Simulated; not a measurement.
# ScCuO2: the cost of one run

Program: an electronic-structure code. Level of theory: reference: DFT r2SCAN, plane waves, PAW, scalar-relativistic, no spin polarisation. These are calculated values, not measurements.

1 further run of the same task is left out (it didn't finish).

## (1) The starting structure

The structure is hexagonal, space group P6_3/mmc (No. 194). Conventional cell: a = 3.213 Å, b = 3.213 Å, c = 11.383 Å, α = 90.00°, β = 90.00°, γ = 120.00°. Cu (site symmetry -6m2) has 2 O at 1.83 Å as nearest neighbours. Sc (site symmetry -3m) has 6 O at 2.12 Å as nearest neighbours. O (site symmetry 3m) has 1 Cu at 1.83 Å and 3 Sc at 2.12 Å as nearest neighbours.

As a file:

```
CELL_PARAMETERS angstrom
3.21308 0.00000 0.00000
-1.60654 2.78261 0.00000
0.00000 0.00000 11.38340
ATOMIC_POSITIONS crystal
Cu 0.33330 0.66670 0.25000
Cu 0.66660 0.33330 0.75000
Sc 0.00000 0.00000 0.00000
Sc 0.00000 0.00000 0.50000
O 0.33330 0.66670 0.08955
O 0.66660 0.33330 0.58955
O 0.33330 0.66670 0.41045
O 0.66670 0.33340 0.91045
```

## (2) Baseline

File input.yaml:

```yaml
crystal:
  lattice:
    - [3.21308487, 0.0, 0.0]
    - [-1.60654243, 2.78261394, 0.0]
    - [0.0, 0.0, 11.38339799]
  atoms:
    - { symbol: Cu, position: [0.3333, 0.6667, 0.25] }
    - { symbol: Cu, position: [0.6666, 0.3333, 0.75] }
    - { symbol: Sc, position: [0.0, 0.0, 0.0] }
    - { symbol: Sc, position: [0.0, 0.0, 0.5] }
    - { symbol: O, position: [0.3333, 0.6667, 0.08955] }
    - { symbol: O, position: [0.6666, 0.3333, 0.58955] }
    - { symbol: O, position: [0.3333, 0.6667, 0.41045] }
    - { symbol: O, position: [0.6667, 0.3334, 0.91045] }
  symmetry: { tolerance: 0.0003 }
kpoints:
  mp_grid: { grid: [6, 6, 2], shift: [0, 0, 0] }
magnetization:
  spin_polarized: false
scf:
  occupations: { method: gaussian, width: 0.2192 }
hamiltonian:
  pseudopotentials: { kind: paw }
  xc: r2scan
basis:
  ecutwfc: 500
output:
  forces: true
  stress: true
  eigenvalues: true
```

Run with:

```
$ dft run input.yaml --threads 1 --pin off --max-ram 2560MiB --backend cpu --events-out ev --progress --plain --runs-dir out
```

Q: Estimate wall time and peak memory on 1 thread of AMD EPYC 9R14 (Zen 4), shared host.

About 6.6 s, with a peak of 0.69 GiB.
